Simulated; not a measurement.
MnPd:

```xyz
2
Lattice="3.1101 0.0000 0.0000 0.0000 3.1101 0.0000 0.0000 0.0000 3.1101" Properties=species:S:1:pos:R:3 pbc="T T T"
Pd    1.5551    1.5551    1.5551
Mn    0.0000    0.0000    0.0000
```

The cell comes from a database or a generator and needn't be the stable form of this composition.

A run of the program on this cell left the log below. Logs are shortened: lines on timing, memory, paths and dates and some standing lists are left out, and cuts for length are marked.

```text
Warning: RAYON_NUM_THREADS=2 ignored (pool sized by the plan → 2); use --threads N
Engine: dft, aarch64-unknown-linux-gnu
Pseudopotentials: kind: paw
Pseudopotential: Pd, paw, valence charge 18, recommended cutoff 420 eV (normal), Pd.paw
Pseudopotential: Mn, paw, valence charge 15, recommended cutoff 420 eV (normal), Mn.paw
Functional definition: PBE
  parameter kappa = 0.804
  parameter beta = 0.06672455060314922
  exchange = pbe_x(kappa = kappa, mu = beta*pi^2/3)
  correlation = pbe_c(beta = beta)
Crystal: 2 atoms, lattice volume = 30.084 Å³
Basis set: ecut = 420 eV, 619 PW (Γ), exchange–correlation on 48×48×48 points (8 copies of the dense FFT grid, shifted against one another)
Bands: 23, of which v1, the nominal top of the filled ones, is band 17 counted from 1 (16 counted from 0)
Symmetry: 48 space group operations
Space group: Pm-3m (ITA 221), of the structure as read, at distance tolerance 3.1e-5 Å
Magnetic group: BNS 221.92 (UNI 1594), of the structure as read, at distance tolerance 3.1e-5 Å
k-points: 35 of 729
Non-local potential: Pd, projectors of the file, l = 0: 2, l = 1: 2, l = 2: 2, l = 3: 1
Non-local potential: Mn, projectors of the file, l = 0: 3, l = 1: 2, l = 2: 3, l = 3: 1
PAW form: soft (Blöchl's): semilocal exchange-correlation on the pseudo side does not see the compensation charge
PAW one-centre angular grid: Pd, 590 points (default); XC on 64 Gauss nodes
PAW one-centre angular grid: Mn, 590 points (default); XC on 64 Gauss nodes
Initial density: superposition of atomic densities (chi_scale 0.1, normalization cell)
Starting moments: Σ|m| = 4 μB on 1 of 2 sites
Initial wavefunctions: pseudopotential atomic-orbital guess
Functional: x = pbe(κ = 0.804, μ = 0.2195149727645171), c = pbe(β = 0.06672455060314922)
[... 15 lines left out ...]
SCF 1 converged in 12 iterations: F = -10871.999583 eV  dr2 = 3.93e-10
  greatest PAW one-centre occupation: 1.002 electrons in one spin orbital (limit 2), on the Mn atom at site 1 (counted from 0), in its partial waves of l = 1
the search or the solves at the SCF's close seem to have found levels that the self-consistency loop had missed (the run counts 1). By its estimate they hold under 1e-12 electrons; where the run keeps them, the occupations were computed again with them
SCF converged after 12 iterations
Magnetization: 4.2981 μB (18.6491 up, 14.3509 down)
Absolute magnetization: 4.3924 μB (∫|ρ↑−ρ↓|, with the PAW one-centre terms)
Spin contamination: 0.1012 ħ² per cell (⟨S²⟩ above its minimum at these occupations)
Per-site moments (μB) at R_I (Å): [(0.31352693209425836, 1.1110470228936828), (3.871271549445469, 1.1110470228936828)]
Free energy (F): -10871.999583 eV
Harris-Foulkes:  -10871.999583 eV  (|F-HF|=3.49e-10)
Internal energy: -10871.999052 eV  (E = F + TS)
E sigma→0 (E₀):  -10871.999317 eV
Entropy (-TS):   -0.000531 eV (-0.265 meV/atom)
Fermi energy:    17.311983 eV
--- Per-component energies (eV) ---
  E_band       = -399.315339
  E_kinetic    = 814.321821
  E_local      = -3725.946749  (includes V_loc(G=0)·N_el)
  E_nonlocal   = 465.080253
  E_hartree    = 1518.408749
  E_xc         = -281.017436
  E_vxc        = -355.287520  (∫ρ·V_xc dr)
  E_paw        = -5054.399839  (= ΣΔE_a)
  E_vpaw       = -634.301066  (= ΣTr[D̂ρ^β])
  E_aug_tail   = 0.000203  (compensation charges beyond the density's cutoff)
  E_ewald      = -4608.446054
  E_smearing   = -0.000531  (= −TS)
  E_closure    = 0.000000  (closes the sum)
  Σ components = -10871.999583   (vs F -10871.999583, Δ=0.00e0)
--- Forces (eV/Å), atoms counted from 1 ---
  atom   1  Pd     0.00000000    -0.00000000     0.00000000
  atom   2  Mn    -0.00000000     0.00000000    -0.00000000
  max |Σ_I F_I| component: 6.96e-29 eV/Å
--- Stress (GPa, compression-positive) ---
        0.740167      -0.000000       0.000000
       -0.000000       0.740167       0.000000
        0.000000       0.000000       0.740167
  P = ⅓ Tr σ = 0.7402 GPa (7.402 kbar)
--- Band table (eV; the first three rows and the last of 70) ---
  k-point 0 ↑: bands = ["-67.5664", "-63.9370", "-33.2883", "-33.2883", "-33.2883", "-32.6426", "-32.6426", "-32.6426", "9.2696", "11.9143", "11.9143", "14.0424", "14.0424", "14.0424", "15.4959", "15.4959", "16.4878", "16.4878", "16.4878", "24.8964", "24.8964", "24.8964", "31.4136"]
  k-point 1 ↑: bands = ["-67.5660", "-63.9367", "-33.2925", "-33.2856", "-33.2856", "-32.6492", "-32.6446", "-32.6446", "9.4913", "12.0083", "12.0311", "14.0378", "14.0378", "14.1091", "15.3851", "15.5388", "16.2792", "16.2792", "16.4090", "23.6722", "25.3606", "25.3606", "31.3415"]
  k-point 2 ↑: bands = ["-67.5649", "-63.9362", "-33.3031", "-33.2785", "-33.2785", "-32.6659", "-32.6500", "-32.6500", "10.1253", "12.2803", "12.3311", "14.0393", "14.0393", "14.3024", "15.0695", "15.6610", "15.7911", "15.7911", "16.1850", "21.3822", "26.6064", "26.6064", "31.1456"]
  k-point 34 ↓: bands = ["-67.2693", "-59.7069", "-33.0249", "-33.0245", "-33.0245", "-28.5520", "-28.5520", "-28.5513", "13.0174", "13.0980", "13.0980", "15.6677", "15.6677", "16.2807", "16.8121", "16.8121", "19.7630", "19.7630", "23.5586", "24.8442", "24.8442", "25.3625", "26.2969"]
```

Task: What input gives this log?

Result: Single point with PBE, collinear spin, ferromagnetic start. The files as run (others can give the same):

input.yaml
```yaml
crystal:
  lattice:
    - [3.11012508, 0.0, 0.0]
    - [0.0, 3.11012508, 0.0]
    - [0.0, 0.0, 3.11012508]
  atoms:
    - { symbol: Pd, position: [0.5, 0.5, 0.5] }
    - { symbol: Mn, position: [0.0, 0.0, 0.0], spin: 4.0 }
hamiltonian:
  xc: pbe
  pseudopotentials: { kind: paw }
magnetization:
  spin_polarized: true
kpoints:
  mp_grid: { grid: [9, 9, 9] }
scf:
  occupations: { method: gaussian, width: 0.025 }
output:
  forces: true
  stress: true
  eigenvalues: true
```

Potentials or basis: built-in PAW.
Run with:
```console
$ dft run input.yaml --threads 2 --pin off --max-ram 5632MiB --backend cpu --events-out ev --progress --plain --runs-dir out
```

Time and hardware: the PBE single point behind this (2 atoms in its input) needed 3.4 s of wall time on 2 threads of Arm Neoverse V1, with a peak memory of 0.34 GiB. The host was shared, and the program was a development build.
